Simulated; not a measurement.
## CsAu: strain energy, fitted

CsAu, Pm-3m, a = 4.047 Å. The structure is a COD entry; whether it is the stable form wasn't checked. The program: LDA, PAW, 420 eV, Γ-centred 8×8×8 mesh on 2 atoms, Gaussian smearing 0.02 eV; no spin polarisation. Series: uniaxial strain along c, with a, b and atoms relaxed; x is the strain in per cent. y is the free energy over the unstrained cell, V0 = 33.146 Å³/atom.

| x (%) | y (meV/atom) |
| --- | --- |
| -3.0 | 1.15 |
| -2.0 | 0.50 |
| -1.0 | 0.11 |
| 0.0 | 0.00 |
| 1.0 | ? |
| 2.0 | 0.55 |
| 3.0 | 1.22 |

Q: Fit y = c2 x² + c3 x³ to the other rows, turn c2 into a modulus, and predict the missing energy.

A: Least squares on the rows shown. y = 0.1315 x² + 0.001457 x³. In eV per unit strain² c2 is 1.315; this is Young's modulus along the axis (E = ½ Y V0 ε²): 2 × 1.315 × 160.2 / (33.146) = 12.7 GPa. Energies this small carry numerical noise of a few hundredths of a meV. At x = 1.0 the fit asked for gives 0.13 meV/atom. The run gave 0.14 meV/atom, so the fit is 0.01 meV/atom too low, within the rms miss on the fitted rows (0.01 meV/atom).

Spin–orbit coupling is left out, which can shift energies with elements as heavy as these.

Time and hardware: 14 of the runs behind this (inputs of 2 atoms) took 1.3 to 23 s of wall time each (median 9.8 s), on one thread of Arm Neoverse V1 or Intel Xeon 6975P-C (Granite Rapids). For example: LDA single point, 1.3 s; LDA cell relaxation (6 runs), 21 to 23 s each. Each time covers all that its run computed. The hosts were shared, and the program was a development build.
